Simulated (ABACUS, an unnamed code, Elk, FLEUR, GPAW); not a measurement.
# Fitting the PBE energy curve of PbSe

The structure is cubic, space group Fm-3m (No. 225). The conventional cell has a = 6.121 Å, b = 6.121 Å, c = 6.121 Å, α = 90.00°, β = 90.00°, γ = 90.00°. Pb (site symmetry m-3m) is surrounded by 6 Se at 3.06 Å. Around Se (site symmetry m-3m) lie 6 Pb at 3.06 Å.

The cell was scaled at fixed shape and fractions and run with Elk, all-electron APW+lo, large basis; PBE, k mesh 8 × 8 × 8 on the cell of 2 atoms, fermi-dirac occupations of 0.05 eV, no spin polarisation, no spin-orbit coupling. Energies are those that the program minimises, any entropy of the smearing included.

| V (Å³/atom) | energy over the lowest row (meV/atom) |
| --- | --- |
| 26.9506 | 56.65 |
| 27.5240 | 36.24 |
| 28.0975 | 20.82 |
| 28.6709 | 9.92 |
| 29.2443 | ? |
| 29.8177 | 0.00 |
| 30.3911 | 0.22 |

Fit the third-order Birch-Murnaghan form, give V0, B0 and B′, and predict the energy left open.

With y = (V0/V)^(2/3), E = E0 + (9 V0 B0/16) [(y - 1)³ B′ + (y - 1)² (6 - 4y)]. Least squares through the rows shown give V0 = 30.0613 Å³/atom, E0 = -0.30 meV, B0 = 46.92 GPa (1 eV/Å³ = 160.218 GPa) and B′ = 4.21, with a largest miss of 0.01 meV. At V = 29.2443 the form with these constants gives 3.11 meV; the run gave 3.10 meV an atom. Other set-ups at this level, from all their volumes (Å³/atom, GPa): ABACUS, PseudoDojo NC SR 0.4.1 PBE standard, plane waves: V0 30.038, B0 46.97; the unnamed code, unnamed-code PAW (earlier soft set): V0 30.041, B0 46.91; FLEUR, all-electron, FLAPW: V0 30.057, B0 46.84; GPAW, GPAW PAW data sets (gpaw-data 1.2.1): V0 29.935, B0 47.06. Measured volume: 28.67 Å³/atom at 298 K (COD entry, doi:10.1107/S0108270187091509), so the fit lies +4.9 % from it. The runs are for a static lattice.

The open point lies between computed volumes, so its close prediction shows that the curve is smooth and well described by the Birch-Murnaghan form, but hardly tests extrapolation. Only one row lies beyond the fitted minimum, so the expanded side is weakly sampled.

The all-electron and pseudopotential results nearly coincide, with GPAW slightly lower in volume, so the excess over the measured volume comes from the shared physical description rather than the basis or core treatment. The probable main cause is PBE's familiar underbinding in solids with heavy, polarisable ions, where its gradient correction weakens cohesion too much; the missing spin-orbit coupling, which acts on the Pb 6p states, may also contribute. Thermal expansion cannot explain the excess, since removing it from the measured volume would widen the gap.

The positive B′ reflects repulsion between closed shells that steepens as the ions approach. PbSe would therefore be stiffer at the measured volume than at the PBE minimum, and part of any softness in B0 probably follows from the overlarge cell.

Wall time with 2 atoms in the input: PBE equation of state in the unnamed code, 10 s on one thread. Time covers all that its run computed. The hosts were shared, and the unnamed code was a development build.
